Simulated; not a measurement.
# RuN (F-43m): relaxation of cell and atoms with PBEsol0

Aim: the relaxation of cell and atoms of RuN with PBEsol0.

Everything below comes from runs of the program. Logs are shortened: lines on timing, memory, paths and dates and some standing lists are left out, and cuts for length are marked.

## (1) The structure

It takes space group F-43m (No. 216, cubic). The conventional cell has a = 4.564 Å, b = 4.564 Å, c = 4.564 Å, α = 90.00°, β = 90.00°, γ = 90.00°. Ru (site symmetry -43m) has 4 N at 1.98 Å as nearest neighbours. N (site symmetry -43m) is surrounded by 4 Ru at 1.98 Å.

The cell comes from a database or a generator and needn't be the stable form of this composition.

## (2) Relaxation of cell and atoms, PBEsol0

input.yaml

```yaml
crystal:
  lattice:
    - [0.0, 2.282137, 2.282137]
    - [2.282137, 0.0, 2.282137]
    - [2.282137, 2.282137, 0.0]
  atoms:
    - { symbol: Ru, position: [0.0, 0.0, 0.0] }
    - { symbol: "N", position: [0.25, 0.25, 0.25] }
hamiltonian:
  xc: { exchange: pbesol, correlation: pbesol, exx: { coeff: 0.25 } }
  pseudopotentials: { kind: paw }
kpoints:
  mp_grid: { grid: [5, 5, 5] }
scf:
  occupations: { method: fermi_dirac, width: 0.05 }
output:
  forces: true
  stress: true
  eigenvalues: true
relax:
  f_tol: 0.01
  max_steps: 40
  cell: { stress_tol: 0.05 }
```

Potentials or basis: built-in PAW.

The run is started by

```bash
dft run input.yaml --threads 2 --pin off --max-ram 5632MiB --backend cpu --events-out ev --progress --plain --runs-dir out
```

The program printed:

```text
Warning: RAYON_NUM_THREADS=2 ignored (pool sized by the plan → 2); use --threads N
Engine: dft, x86_64-unknown-linux-gnu
Pseudopotentials: kind: paw
Pseudopotential: Ru, paw, valence charge 16, recommended cutoff 420 eV (normal), Ru.paw
Pseudopotential: N, paw, valence charge 5, recommended cutoff 420 eV (normal), N.paw
Functional definition: unnamed
  parameter a_1 = 0.25
  exchange = (1 - a_1)*pbe_x(mu = 0.12345679012345678) + a_1*exact_x
  correlation = pbe_c(beta = 0.046)
Crystal: 2 atoms, lattice volume = 23.771 Å³
Basis set: ecut = 420 eV, 459 PW (Γ), exchange–correlation on 48×48×48 points (8 copies of the dense FFT grid, shifted against one another)
Bands: 15, of which v1, the nominal top of the filled ones, is band 11 counted from 1 (10 counted from 0)
Symmetry: 24 space group operations
Space group: F-43m (ITA 216), of the structure as read, at distance tolerance 2.9e-5 Å
k-points: 10 of 125 (time reversal used)
Non-local potential: Ru, projectors of the file, l = 0: 3, l = 1: 2, l = 2: 2, l = 3: 1
Non-local potential: N, projectors of the file, l = 0: 2, l = 1: 2, l = 2: 1
PAW form: soft (Blöchl's): semilocal exchange-correlation on the pseudo side does not see the compensation charge
PAW frozen core: Ru, regenerated for the run's functional, and the local potential with it (the file was generated under x = pbe(κ = 0.804, μ = 0.2195149727645171), c = pbe(β = 0.06672455060314922))
PAW frozen core: N, regenerated for the run's functional, and the local potential with it (the file was generated under x = pbe(κ = 0.804, μ = 0.2195149727645171), c = pbe(β = 0.06672455060314922))
PAW one-centre angular grid: Ru, 590 points (default); XC on 64 Gauss nodes
PAW one-centre angular grid: N, 110 points (default); XC on 64 Gauss nodes
Initial density: superposition of atomic densities (neutral atoms: chi_scale 0, normalization atom), corrected by the library's trained network
Initial wavefunctions: pseudopotential atomic-orbital guess
Functional: x = pbesol(κ = 0.804, μ = 0.12345679012345678), c = pbesol(β = 0.046), warm-up for x = 0.75 pbesol(κ = 0.804, μ = 0.12345679012345678) + 0.25 exact, c = pbesol(β = 0.046)
SCF iter   1: F=—  HF=-6194.602225 eV  |F-HF|=—  |Δ(HF+E_count)|=         —  Δρ=1.46e-2  dr2=3.65e-2  ethr=1.77e-3  ⟨swp⟩=7.0  Hψ=623  notcnv=0
preconditioner: auto → none  [insulator: Δε(μ)=0.565 eV  Ē_g=10.988 eV  σ=0.050 eV  W_gap=0.81  n_scr=8 (ndim 8)  ℏωp=27.5 eV  f_vac=0.008  D(μ)=1.47/eV (n_scr^D=14)]
SCF iter   2: F=—  HF=-6194.595333 eV  |F-HF|=—  |Δ(HF+E_count)|=   6.89e-3  Δρ=5.83e-3  dr2=7.01e-3  ethr=1.74e-4  ⟨swp⟩=2.9  Hψ=318  notcnv=0  defer=1
iter 3 solved again at ethr=6.04e-7 eV; its pass at ethr=3.34e-5 eV (dr2=1.27e-4 eV) is discarded
SCF iter   3: F=—  HF=-6194.594638 eV  |F-HF|=—  |Δ(HF+E_count)|=   6.95e-4  Δρ=9.32e-4  dr2=1.22e-4  ethr=6.04e-7  ⟨swp⟩=3.0  Hψ=593  notcnv=0
SCF iter   4: F=—  HF=-6194.594647 eV  |F-HF|=—  |Δ(HF+E_count)|=   9.39e-6  Δρ=2.03e-4  dr2=4.35e-6  ethr=5.82e-7  ⟨swp⟩=2.3  Hψ=259  notcnv=0
SCF iter   5: F=—  HF=-6194.594649 eV  |F-HF|=—  |Δ(HF+E_count)|=   1.79e-6  Δρ=1.84e-5  dr2=3.87e-8  ethr=2.07e-8  ⟨swp⟩=3.0  Hψ=299  notcnv=0
SCF iter   6: F=—  HF=-6194.594649 eV  |F-HF|=—  |Δ(HF+E_count)|=   1.54e-8  Δρ=4.12e-6  dr2=1.49e-9  ethr=1.84e-10  ⟨swp⟩=3.2  Hψ=345  notcnv=0
SCF iter   7: F=—  HF=-6194.594649 eV  |F-HF|=—  |Δ(HF+E_count)|=  6.64e-11  Δρ=8.94e-7  dr2=9.72e-11  ethr=7.09e-12  ⟨swp⟩=3.0  Hψ=341  notcnv=0
SCF iter   8: F=-6194.594649 eV  HF=-6194.594649 eV  |F-HF|=1.82e-12  |Δ(HF+E_count)|=  2.27e-11  Δρ=1.45e-7  dr2=2.74e-12  ethr=1.00e-12  ⟨swp⟩=2.0  Hψ=255  notcnv=0
SCF 1 converged in 8 iterations: F = -6194.594649 eV  dr2 = 2.74e-12
Initial density: handed on by an earlier stage of this run
Initial wavefunctions: those handed on with the density
Functional: x = 0.75 pbesol(κ = 0.804, μ = 0.12345679012345678) + 0.25 exact, c = pbesol(β = 0.046)
Frozen-core exchange: fock
iter 1 solved again at ethr=1.18e-4 eV; its pass at ethr=1.00e-1 eV (dr2=2.48e-2 eV) is discarded
SCF iter   1: F=—  HF=-6214.775659 eV  |F-HF|=—  |Δ(HF+E_count)|=         —  Δρ=2.01e-2  dr2=4.18e-2  ethr=1.18e-4  ⟨swp⟩=3.9  Hψ=676  notcnv=0
preconditioner: auto → none  [insulator: Δε(μ)=0.509 eV  Ē_g=13.423 eV  σ=0.050 eV  W_gap=0.69  n_scr=8 (ndim 8)  ℏωp=27.5 eV  f_vac=0.000  D(μ)=0.55/eV (n_scr^D=0)]
SCF iter   2: F=—  HF=-6214.767901 eV  |F-HF|=—  |Δ(HF+E_count)|=   7.76e-3  Δρ=9.50e-3  dr2=2.23e-2  ethr=1.15e-4  ⟨swp⟩=3.0  Hψ=320  notcnv=0
SCF iter   3: F=—  HF=-6214.766828 eV  |F-HF|=—  |Δ(HF+E_count)|=   1.07e-3  Δρ=5.94e-3  dr2=2.29e-2  ethr=3.58e-5  ⟨swp⟩=3.0  Hψ=360  notcnv=0
[... 167 lines left out ...]
iter 7 solved again at ethr=2.54e-12 eV; its pass at ethr=8.54e-11 eV (dr2=5.33e-10 eV) is discarded
SCF iter   7: F=—  HF=-6214.932060 eV  |F-HF|=—  |Δ(HF+E_count)|=   1.94e-8  Δρ=1.71e-6  dr2=1.17e-8  ethr=2.54e-12  ⟨swp⟩=2.5  Hψ=612  notcnv=0
SCF iter   8: F=—  HF=-6214.932060 eV  |F-HF|=—  |Δ(HF+E_count)|=  1.96e-10  Δρ=9.29e-8  dr2=1.11e-8  ethr=2.54e-12  ⟨swp⟩=3.0  Hψ=302  notcnv=0
SCF iter   9: F=—  HF=-6214.932060 eV  |F-HF|=—  |Δ(HF+E_count)|=   8.80e-8  Δρ=1.21e-5  dr2=2.09e-8  ethr=1.00e-12  ⟨swp⟩=5.0  Hψ=486  notcnv=0
SCF iter  10: F=-6214.932060 eV  HF=-6214.932060 eV  |F-HF|=5.46e-12  |Δ(HF+E_count)|=   8.33e-9  Δρ=3.77e-7  dr2=2.74e-10  ethr=1.00e-12  ⟨swp⟩=4.0  Hψ=438  notcnv=0
SCF 15 stopped early in 10 iterations: F = -6214.932060 eV  dr2 = 2.74e-10
hybrid outer 1: dexx = +1.075e-5 eV, tail = 4.39e-8 eV
[... 9 lines left out ...]
hybrid outer 2: dexx = +7.045e-10 eV, tail = 3.04e-11 eV, Δε = 1.30e-4 eV (about 3.35e-6 eV left of the loop's levels)
relax step   5: F+E_penalty+E_count = -6214.93206026 eV  Δ(F+E_penalty+E_count) = -3.158e-5 eV  max|allowed force component| = 5.378e-17 eV/Å  Δτ_max = 0.0000 Å  P = +0.001 GPa  Ω = 22.259 Å³  energy of the carried Pulay correction = +2.632e-5 eV  (16 SCF iters, accepted)
Frozen-core exchange: fock
iter 1 solved again at ethr=1.00e-12 eV; its pass at ethr=1.00e-1 eV (dr2=7.22e-13 eV) is discarded
SCF iter   1: F=—  HF=-6214.932060 eV  |F-HF|=—  |Δ(HF+E_count)|=         —  Δρ=1.97e-7  dr2=3.82e-12  ethr=1.00e-12  ⟨swp⟩=14.0  Hψ=884  notcnv=2
preconditioner: auto → none  [insulator: Δε(μ)=1.101 eV  Ē_g=14.776 eV  σ=0.050 eV  W_gap=0.69  n_scr=8 (ndim 8)  ℏωp=28.4 eV  f_vac=0.000  D(μ)=0.55/eV (n_scr^D=0)]
SCF iter   2: F=-6214.932060 eV  HF=-6214.932060 eV  |F-HF|=0.00e0  |Δ(HF+E_count)|=  9.09e-13  Δρ=5.41e-8  dr2=2.48e-13  ethr=1.00e-12  ⟨swp⟩=2.0  Hψ=254  notcnv=0
SCF 17 converged in 2 iterations: F = -6214.932060 eV  dr2 = 2.48e-13
hybrid outer 1: dexx = +6.253e-13 eV, tail = 5.52e-13 eV
Frozen-core exchange: fock
SCF iter   1: F=—  HF=-6214.932060 eV  |F-HF|=—  |Δ(HF+E_count)|=         —  Δρ=7.04e-8  dr2=2.92e-13  ethr=1.00e-12  ⟨swp⟩=12.3  Hψ=552  notcnv=0
preconditioner: auto → none  [insulator: Δε(μ)=1.101 eV  Ē_g=14.111 eV  σ=0.050 eV  W_gap=0.69  n_scr=8 (ndim 8)  ℏωp=28.4 eV  f_vac=0.000  D(μ)=0.55/eV (n_scr^D=0)]
SCF iter   2: F=-6214.932060 eV  HF=-6214.932060 eV  |F-HF|=0.00e0  |Δ(HF+E_count)|=    0.00e0  Δρ=3.12e-8  dr2=6.06e-14  ethr=1.00e-12  ⟨swp⟩=2.0  Hψ=254  notcnv=0
SCF 18 converged in 2 iterations: F = -6214.932060 eV  dr2 = 6.06e-14
  Residual-converged pass: ⟨swp⟩=2.9  Hψ=312  notcnv=0  max |occ|·‖R‖ = 9.5e-9 eV (tolerance 1.0e-8 eV)  dr2=6.12e-14  dr2_onsite=8.36e-15  max |Δocc| = 1.6e-19
hybrid outer 2: dexx = +5.684e-14 eV, tail = 1.38e-13 eV, Δε = 2.61e-7 eV (no sum)
relax step   6: F+E_penalty+E_count = -6214.93206026 eV  Δ(F+E_penalty+E_count) = -8.185e-12 eV  max|allowed force component| = 4.857e-17 eV/Å  Δτ_max = 0.0000 Å  P = -0.002 GPa  Ω = 22.259 Å³  stress off target by 1.62e-3 GPa  SCF on the basis re-selected at this cell (its energy is not comparable with the rows above)  (4 SCF iters)
basis re-selected at this cell: Δ(F+E_penalty+E_count) = -8.185e-12 eV, ΔP = -0.002 GPa vs the last step (what re-selecting the basis moved, of the pressure what is left beyond the Pulay correction that the steps carried, after the strain that the cell walked since its last selection, with what the two solves' SCF thresholds leave and, on support functions, any second-order correction that the steps lacked; it is no measure of the basis error at this ecutwfc). This SCF's stress stands 1.62e-3 GPa from its target on what of the cell is left free (relax.cell.stress_tol is 5.00e-2 GPa) and its largest allowed force component is 4.86e-17 eV/Å (relax.f_tol is 1.00e-2 eV/Å): within both
hybrid SCF converged: 2 outer / 4 inner (+0 warm-up), last move |dexx| = 5.68e-14 eV, tail = 1.38e-13 eV
Stability not checked: this state was not tested for a lower state beside it, because the functional holds exact exchange (a hybrid, or Hartree-Fock), whose exchange loop this test does not read (fock_operator; see scf.lower_state_search)
Free energy (F): -6214.932060 eV
Frozen-core exchange: fock
Harris-Foulkes:  -6214.932060 eV  (|F-HF|=0.00e0)
Internal energy: -6214.928085 eV  (E = F + TS)
E sigma→0 (E₀):  -6214.930073 eV
Entropy (-TS):   -0.003975 eV (-1.987 meV/atom)
Fermi energy:    17.609308 eV
--- Per-component energies (eV) ---
  E_band       = -171.734333
  E_kinetic    = 646.134934
  E_local      = -1752.646189  (includes V_loc(G=0)·N_el)
  E_nonlocal   = 390.913661
  E_hartree    = 575.870509
  E_xc         = -192.250390
  E_vxc        = -242.442043  (∫ρ·V_xc dr)
  E_exx        = -76.945484  (= α·E_x^exact, valence–valence)
  E_paw        = -3521.512320  (= ΣΔE_a)
  E_vpaw       = -211.544577  (= ΣTr[D̂ρ^β])
  E_aug_tail   = -0.000167  (compensation charges beyond the density's cutoff)
  E_ewald      = -2284.194480
  E_core_change = -0.298160  (= ΣΔE_core)
  E_smearing   = -0.003975  (= −TS)
  E_closure    = -0.000000  (closes the sum)
  Σ components = -6214.932060   (vs F -6214.932060, Δ=-9.09e-13)
--- Forces (eV/Å), atoms counted from 1 ---
  atom   1  Ru    -0.00000000     0.00000000    -0.00000000
  atom   2  N     -0.00000000     0.00000000     0.00000000
  max |Σ_I F_I| component: 1.31e-16 eV/Å
--- Stress (GPa, compression-positive) ---
       -0.001617       0.000000       0.000000
        0.000000      -0.001617       0.000000
        0.000000      -0.000000      -0.001617
  P = ⅓ Tr σ = -0.0016 GPa (-0.016 kbar)
--- Band table (eV; the first three rows and the last of 10) ---
  k-point 0: bands = ["-60.8453", "-29.4058", "-29.4058", "-29.4058", "-2.3576", "8.4447", "8.4447", "8.4447", "14.1595", "14.1595", "19.5641", "23.4844", "23.4844", "23.4844", "33.8603"]
  k-point 1: bands = ["-60.8348", "-29.5166", "-29.4221", "-29.4221", "-1.9228", "8.2661", "8.7623", "8.7623", "14.0664", "14.0664", "20.6445", "22.7525", "23.1915", "23.1915", "29.8364"]
  k-point 2: bands = ["-60.8185", "-29.6940", "-29.4497", "-29.4497", "-1.3143", "8.9672", "9.1058", "9.1058", "14.6988", "14.6988", "17.6487", "21.6539", "21.6539", "24.8439", "27.7836"]
  k-point 9: bands = ["-60.8083", "-29.6595", "-29.5710", "-29.5041", "-0.9398", "8.3164", "9.7544", "10.9475", "13.6656", "14.8294", "16.4183", "19.5616", "21.1245", "28.2188", "29.6265"]
--- Relaxed structure (4 steps of the walk, 4 accepted, 2 SCFs on fresh bases) ---
  F+E_penalty+E_count = -6214.93206026 eV   max|allowed force component| = 4.857e-17 eV/Å   (the final SCF, on the basis selected at the relaxed cell)
  cell:  # Å, volume = 22.2587 Å³
    - [5.477524935362757e-34, 2.232662796255987, 2.232662796255987]
    - [2.232662796255987, -7.897826650988162e-34, 2.232662796255987]
    - [2.232662796255987, 2.232662796255987, -1.936241372500324e-33]
  atoms:
    - { symbol: Ru, position: [2.294394261301052e-34, -1.0285215654108164e-34, -2.0658339134319813e-34] }
    - { symbol: N, position: [0.25, 0.25, 0.25] }
```

Run time: 72 s. Hardware: 2 threads of Intel Xeon Platinum 8259CL at 2.50GHz (Skylake/Cascade Lake), shared host; peak memory 0.71 GiB.

What came out:

```yaml
Free_energy: -6214.9321 eV
Relaxed_volume: 11.13 Å³/atom
Relaxed_cell: a = 3.157 Å, b = 3.157 Å, c = 3.157 Å, α = 60.00°, β = 60.00°, γ = 60.00°
Space_group_after_relaxing_to_0.05_Å: F-43m (No. 216)
Energy_gained_by_relaxing: 45.4 meV/atom
Ionic_steps: 6
Pressure_after_relaxing: 0.0 GPa
Band_gap_on_the_k_mesh: none (metal or under the smearing width)
```

The path:
```
step  energy change (eV)  largest force (eV/Å)  volume (Å³)
   1              0.0000                0.0000        23.77
   2             -0.0935                0.0000        22.29
   3             -0.0935                0.0000        22.27
   4             -0.0907                0.0000        22.27
   5             -0.0907                0.0000        22.26
   6             -0.0907                0.0000        22.26
```

Final structure:
```xyz
2
Lattice="0.0000 2.2327 2.2327 2.2327 0.0000 2.2327 2.2327 2.2327 0.0000" Properties=species:S:1:pos:R:3 pbc="T T T"
Ru    0.0000    0.0000    0.0000
N     1.1163    1.1163    1.1163
```

Levels at points of the mesh, in eV from the Fermi level:
```tsv
k point	band 6	band 7	band 8	band 9	band 10	band 11	band 12	band 13	band 14	band 15
(0.00, 0.00, 0.00)	-9.16	-9.16	-9.16	-3.45	-3.45	1.95	5.88	5.88	5.88	16.25
```

Caveat: the k mesh is coarse (spacing up to 0.48 Å⁻¹), so the values aren't converged, least of all with exact exchange; the plane-wave basis is chosen anew once the cell has moved, so the energies of steps on either side of that aren't comparable; the pressure holds a Pulay correction of +0.4 GPa for the finite cutoff; the PAW data sets come from PBE, with cores solved anew for the run's functional, which leaves a small shift of forces and pressure.
